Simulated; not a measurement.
SCF settings study, RbPH₂O₄

The cell (16 atoms) is RbPH₂O₄ in the coordinates of a database entry, unrelaxed (space group P2_1/m). Forces or pressure are large there, so the entry is far from the computed equilibrium and may be faulty or of a sample under other conditions. Source: COD entry 1531814, which need not be the ambient phase.

```xyz
16
Lattice="4.8100 0.0000 0.0000 0.0000 6.1870 0.0000 -2.2749 0.0000 7.3004" Properties=species:S:1:pos:R:3 pbc="T T T"
P     2.8641    1.5468    1.7944
P    -0.3290    4.6402    5.5059
Rb    0.4124    4.6402    1.9120
Rb    2.1227    1.5468    5.3884
H    -0.1631    1.5468    2.9931
H     2.6982    4.6402    4.3072
O    -0.9032    1.5468    2.9187
O     3.4384    4.6402    4.3817
O     1.5436    1.5468    2.4493
O     0.9915    4.6402    4.8511
H     2.4050    0.0000    0.0000
H     2.4050    3.0935    0.0000
O     3.1293    0.3094    0.9512
O    -0.5942    3.4029    6.3491
O    -0.5942    5.8777    6.3491
O     3.1293    2.7842    0.9512
```

Site labels below count the atoms in this order, from 1.

Computed with a development build ahead of 0.2.0, DFT, r2SCAN, PAW, plane waves, scalar-relativistic.

```json
{"Plane-wave cutoff": "500 eV", "k-point mesh": "4×3×2 (Γ-centred)", "Occupations": "Fermi–Dirac smearing, 0.05 eV", "Spin": "off"}
```

The starting density is a sum of atomic densities corrected by a trained network, so it is already close to self-consistency.

Gaps of semilocal functionals run low against measured ones.

Launched as:
```sh
dft run input.yaml --threads 2 --pin off --max-ram 5120MiB --backend cpu --events-out ev --progress --plain --runs-dir out
```

Machine: 2 threads of Arm Neoverse V2, with other jobs on the host.

Each row changes the named settings. The search for lower states is off throughout, and rows that name a mixer don't switch to direct minimisation unless they say so. “A, then B” is a new run with the settings A changed by B. Counts include iterations that the program adds to test a close or to solve more bands, and some failed runs stop two short of their limit.

| settings | iteration limit | outcome | wall time (s) | result against the default run |
| --- | --- | --- | --- | --- |
| default SCF settings | default | converged in 8 iterations | 12 | reference |
| negative β | default | input refused | 0.02 | invalid value for `scf.mixing.beta`: must be finite and in (0, 1]; got -0.3 |
| linear mixing, β 0.7, Kerker | 70 | converged in 24 iterations | 24 | the same free energy |
| linear mixing, β 0.4, Kerker | 70 | converged in 43 iterations | 38 | the same free energy |
| Broyden, β 0.7, history 4, no preconditioner | 70 | converged in 8 iterations | 12 | the same free energy |
| linear mixing, β 0.1, no preconditioner | 70 | converged in 61 iterations | 51 | the same free energy |
| Anderson, β 0.5, backtracking line search | 70 | converged in 8 iterations | 13 | the same free energy |
| Anderson, β 0.02, history 2, no preconditioner | 70 | converged in 68 iterations | 58 | the same free energy |
| Anderson, β 0.5, history 12, no preconditioner | 70 | converged in 8 iterations | 12 | the same free energy |
| k-point mesh 2x2x1 | 70 | converged in 8 iterations | 6.8 | free energy shifted by +2.6 meV/atom, forces change by up to 0.050 eV/Å |
| Anderson, β 1.0, history 12, no preconditioner | 70 | converged in 9 iterations | 13 | the same free energy |

With the default settings (MSR1 mixing, preconditioner Resta) the run converges, with a gap of 5.66 eV on the k-mesh. At the default threshold and band count the same state takes 8 iterations at best (“default SCF settings”) and 68 at worst (“Anderson, β 0.02, history 2, no preconditioner”). 1 of 11 runs gave no result.
